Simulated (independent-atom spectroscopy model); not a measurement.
# Microprobe k-ratios of La₂Ni₃

Material: La₂Ni₃, density 7.661 g/cm³ (from a cell in the Crystallography Open Database). k-ratios are calculated against notional pure-element standards by Monte Carlo with 8000 tracks; absorption is included, secondary fluorescence is not, and H to Be give no line.

Beam 20 keV at normal incidence, take-off angle 52.5°.

| line | mass share (%) | k-ratio | k / mass fraction | escaping fraction | mean depth (nm) |
| --- | --- | --- | --- | --- | --- |
| La Lα | 61.2 | 0.575 | 0.94 | 0.92 | 320 |
| Ni Kα | 38.8 | 0.412 | 1.06 | 0.93 | 290 |

Run: 0.94 s of CPU time on 1 thread of Intel(R) Xeon(R) Processor @ 2.60GHz (shared host), peak memory 0.87 GiB. The time includes the standards where they had not yet been cached.
